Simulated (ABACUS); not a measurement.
MgO2 in ABACUS: the effect of strain along c

The system is MgO2.

```
CELL_PARAMETERS angstrom
4.82861 0.00000 0.00000
0.00000 4.82861 0.00000
0.00000 0.00000 4.53890
ATOMIC_POSITIONS crystal
Mg 0.00000 0.00000 0.00000
Mg 0.50000 0.00000 0.50000
Mg 0.50000 0.50000 0.00000
Mg 0.00000 0.50000 0.50000
O 0.58942 0.91058 0.08942
O 0.91058 0.08942 0.58942
O 0.08942 0.58942 0.91058
O 0.41058 0.41058 0.41058
O 0.58942 0.58942 0.58942
O 0.91058 0.41058 0.08942
O 0.08942 0.91058 0.41058
O 0.41058 0.08942 0.91058
```

The cell is a database's computed one.

The cell isn't the ideal one: cell strained by -0.06 along c.

Alike in all runs:

```yaml
Program: ABACUS 3.10.1
Task: relaxation of the atoms
Functional: PBE
Potentials_or_basis: PseudoDojo NC SR 0.4.1 PBE standard
Cutoff: 1361 eV
Density_cutoff: 5442 eV
Basis: DZP LCAO (the cutoffs set its grid)
k_mesh: 4 × 4 × 4
Occupations: fermi-dirac, width 0.05 eV
Spin: no spin polarisation
Radial_cutoff_of_the_potentials_pseudo_rcut: 7 bohr
Orbital_files: Mg Mg_confined-atom_8au_3s2p1d.orb, O O_confined-atom_6au_2s2p1d.orb
Max_steps_of_the_relaxation: 60
Force_threshold: 0.02 eV/Å
Optimiser: cg
SCF_threshold_on_the_density: 1e-07
```

Each run relaxes the cell or the atoms first.

| strain along c | gap on the mesh (eV) | pressure (GPa) |
| --- | --- | --- |
| -0.06 | 3.69 | 17.6 |
| -0.03 | ? | ? |
| 0 | 3.70 | 6.6 |
| 0.03 | 3.55 | 2.5 |
| 0.06 | 3.42 | -0.8 |

What does the run with strain along c -0.03 give?

gap on the mesh 3.72 eV; pressure 11.7 GPa.

Worked out: A parabola through the other rows of the gap on the mesh, of slope -0.226 eV per unit of strain along c there, gives 3.72 eV, against the run's 3.72. A parabola through the other rows of the pressure, of slope -183 GPa per unit of strain along c there, gives 11.7 GPa, against the run's 11.7.

Caveats: the atomic orbitals were generated for these runs and aren't a published set; the basis of atomic orbitals isn't converged, which shifts pressures, moduli and gaps.

A k mesh can miss the band edges.

Timing: 5 timed runs behind this (PBE relaxation; inputs of 12 atoms) took 23 to 67 s of wall time each (median 46 s), on 4 MPI ranks of AMD EPYC 9R45 (Zen 5). The hosts were shared, so the times are rough.
